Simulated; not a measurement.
Free-standing sheet of SnS, cell area 17.761 Å²:

```xyz
4
Lattice="4.0537 0.0000 0.0000 0.0000 4.3815 0.0000 0.0000 0.0000 31.8697" Properties=species:S:1:pos:R:3 pbc="T T F"
Sn    3.0403    2.7051   14.4614
S     1.0134    0.0833   14.8483
S     3.0403    2.2741   17.0215
Sn    1.0134    0.5144   17.4083
```

All numbers below come from DFT PBE+D3(BJ), scalar-relativistic, plane waves, PAW. Settings: cutoff 420 eV, Γ-centred mesh 8×6×1 on the computed 4-atom cell, Gaussian smearing of 0.02 eV; no spin polarisation. The sheet is isolated along c (Coulomb cut-off).

In an external field along +c, atoms held, its energy changes by -10.636 meV a cell at +0.2 V/Å and by -10.636 meV at −0.2 V/Å.

**Question.** What dipole and polarisability along c does the sheet have?

**Answer.** ΔE = −pF − αF²/2. The odd part gives p = −[ΔE(+F) − ΔE(−F)]/(2F) = 0.0000 e·Å a cell (none within the accuracy). The even part gives α = −[ΔE(+F) + ΔE(−F)]/F² = 0.5318 e·Å²/V.

**Question.** What thickness does that polarisability stand for?

**Answer.** α/(ε0·A) = 0.5318 × 180.95/17.761 = 5.42 Å. For a slab of thickness t and dielectric constant ε this equals t(1 − 1/ε), so it is the thickness over which the sheet would screen the field wholly.

**Question.** Predict the energy change at +0.35 V/Å.

**Answer.** −p·0.35 − α·0.35²/2 = -32.57 meV; the calculation gives -32.59 meV, so the response is still linear.

Cost: 4 runs of about 5.9 core-minutes in all, on AMD EPYC 7R43 (Zen 3) (shared hosts).